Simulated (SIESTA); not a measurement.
## TiS under changes of volume

One of the cells (14.870 Å³/atom); the others are scaled copies at fixed shape and fractional positions:

```
CELL_PARAMETERS angstrom
3.26717 0.00000 0.00000
-1.63359 2.82945 0.00000
0.00000 0.00000 3.21706
ATOMIC_POSITIONS crystal
Ti 0.66667 0.33333 0.00000
S 0.00000 0.00000 0.50000
```

The cell comes from a database or a generator and needn't be the stable form of this composition.

| Property | Result |
| --- | --- |
| Program | SIESTA 5.4.2 |
| Functional | PBEsol |
| Potentials or basis | PseudoDojo 0.4 standard (PBEsol files) |
| Basis | DZP (energy shift 0.003 Ry; two zetas on semicore shells) |
| Grid cutoff | 800 Ry |
| Energy shift | 0.003 Ry |
| k mesh | 9 × 9 × 8 |
| Occupations | fermi-dirac, width 0.05 eV |
| Spin | no spin polarisation |

| volume (Å³/atom) | energy over the lowest point (meV/atom) | pressure (GPa) |
| --- | --- | --- |
| 13.978 | ? | ? |
| 14.275 | 1.42 | 2.4 |
| 14.572 | 0.00 | -0.8 |
| 14.870 | 4.28 | -3.7 |
| 15.167 | 13.76 | -6.4 |
| 15.465 | 27.87 | -8.7 |
| 15.762 | 46.04 | -10.8 |

What does the run at 13.978 Å³/atom give?

Energy over the lowest point 9.20 meV/atom; pressure 6.0 GPa.

Worked out: A Birch-Murnaghan fit of order 3 (a polynomial in V^(-2/3)) to the other rows has its minimum at 14.49 Å³/atom with B0 = V·E''(V) = 155 GPa and B' = 4.4 at fixed shape and positions, which overstates the stiffness. It gives 9.29 meV/atom at 13.978 Å³/atom, against the run's 9.20, and -dE/dV = 6.1 GPa, against 6.0.

Energies are extrapolated to zero smearing.

Caveats: the basis of atomic orbitals isn't converged, which shifts pressures, moduli and gaps.

Run times: 7 timed runs behind this (PBEsol single point; inputs of 2 atoms) took 51 to 55 s of wall time each (median 53 s), on one thread of Arm Neoverse V1. Launch command of the longest: `siesta < TiS.fdf > TiS.out 2>&1`. The hosts were shared with other jobs.
